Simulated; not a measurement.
**Could Hf$_{3}$Si$_{2}$ exist in this structure?**

Plane-wave DFT with scalar-relativistic PAW potentials. The crystal relaxes under PBE to P4/mbm with a = 7.034 Å, c = 3.665 Å, 18.13 Å³/atom. No spin polarisation. Whether it is the stable form of this composition wasn't checked.

Space group P4/mbm (No. 127). a = 7.034 Å, b = 7.034 Å, c = 3.665 Å, α = 90.00°, β = 90.00°, γ = 90.00°
| atom | site | symmetry | x | y | z |
| --- | --- | --- | --- | --- | --- |
| Hf | 4h | m.2m | 0.6734 | 0.8266 | 0.5000 |
| Hf | 2a | 4/m.. | 0.5000 | 0.5000 | 0.0000 |
| Si | 4g | m.2m | 0.6240 | 0.1240 | 0.0000 |

**Question.** Test it against the elements, against displacements at the zone centre and against strain.

**Answer.**
- Energy over the elements: -0.797 eV/atom (PBE, standard states in the same functional, gases uncorrected)
- Optical modes at Γ: all 27 real, 98 to 427 cm⁻¹ (LDA, no gap at this level, so no LO-TO term)
- Least eigenvalue of the elastic tensor: 98 GPa (LDA, smearing 0.15 eV on a cell relaxed with it; where the run has no gap this value hangs on mesh and smearing)

It passes all three tests. So it is a local minimum against everything tried and bound against the elements. Modes at other wave vectors, other structures and decomposition into other compounds weren't tested here. The modes and the tensor belong to cells relaxed at their own level (17.13 Å³/atom for the tensor), not to the cell shown; modes and shear constants soften as a cell grows, so the larger cell shown may fail a test that the smaller one passes.

Spin-orbit coupling is left out, which matters for the bands of heavy elements.

Cost: 3 runs of about 100 core-minutes in all, on Intel Xeon Processor @ 2.70GHz, Oxide Virtual Turin-like Processor (Zen 5) (shared hosts).